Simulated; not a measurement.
# Straining WO3

Method: DFT PBE+U, scalar-relativistic, plane waves, PAW. (420 eV cutoff, 8×8×8 k-mesh, Gaussian smearing of 0.02 eV, no spin polarisation, U_eff W 6.2 eV on d shells)

Reference structure (relaxed):

```yaml
crystal:
  lattice:
    - [3.82720, 0.00000, 0.00000]
    - [0.00000, 3.82720, 0.00000]
    - [0.00000, 0.00000, 3.82720]
  atoms:
    - { symbol: W, position: [0.00000, 0.00000, 0.00000] }
    - { symbol: O, position: [0.00000, 0.00000, 0.50000] }
    - { symbol: O, position: [0.00000, 0.50000, 0.00000] }
    - { symbol: O, position: [0.50000, 0.00000, 0.00000] }
```

Deformation: biaxial strain in the a-b plane, with the length and tilt of c and the atoms relaxed, all within the symmetry that the strain leaves. Energies are extrapolated to zero smearing. Gaps are Kohn–Sham gaps over the whole zone.

Spin-orbit coupling is left out, which matters for the bands and energies of heavy elements.

| strain (%) | ΔE (meV/atom) | a (Å) | b (Å) | c (Å) | gap (eV) |
| --- | --- | --- | --- | --- | --- |
| -6.0 | 254.5 | 3.598 | 3.598 | 3.865 | 1.13 |
| -4.0 | 105.2 | 3.674 | 3.674 | 3.851 | 1.11 |
| -2.0 | 24.5 | 3.751 | 3.751 | 3.839 | 1.09 |
| +0.0 | 0.0 | 3.827 | 3.827 | 3.827 | 1.06 |
| +2.0 | 21.3 | 3.904 | 3.904 | 3.817 | 0.92 |
| +4.0 | 79.6 | 3.980 | 3.980 | 3.807 | 0.78 |
| +6.0 | 167.4 | 4.057 | 4.057 | 3.798 | 0.66 |

Q: What stiffness (1/V) d²E/dε² at zero strain does a cubic fit over all points give?

A: A cubic fit gives (1/V) d²E/dε² = 1342 GPa at zero strain (twice the biaxial modulus).

Q: How does the free axis c answer a small strain?

A: Between the innermost points its strain is -0.15 times the applied one.

Q: How fast does the gap move with strain on either side?

A: -16 meV per percent on the compressed side and -71 meV per percent on the stretched side; it is indirect at -2.0 %, indirect at zero and indirect at +2.0 %.

This form isn't the usual stable structure of the compound.

Cost: 14 of the runs behind this (inputs of 4 atoms) took 4.6 to 45 s of wall time each (median 10 s), on one thread of Arm Neoverse V1 or Intel Xeon Platinum 8488C (Sapphire Rapids). For example: PBE+U single point, 4.6 s; PBE+U cell relaxation (6 runs), 30 to 45 s each. Launch command: `dft run input.yaml --threads 1 --pin off --max-ram 2560MiB --backend cpu --events-out ev --progress --plain --runs-dir out`. The times give a sense of scale, and aren't a controlled comparison. The hosts were shared, so the times are rough. The program was a development build.
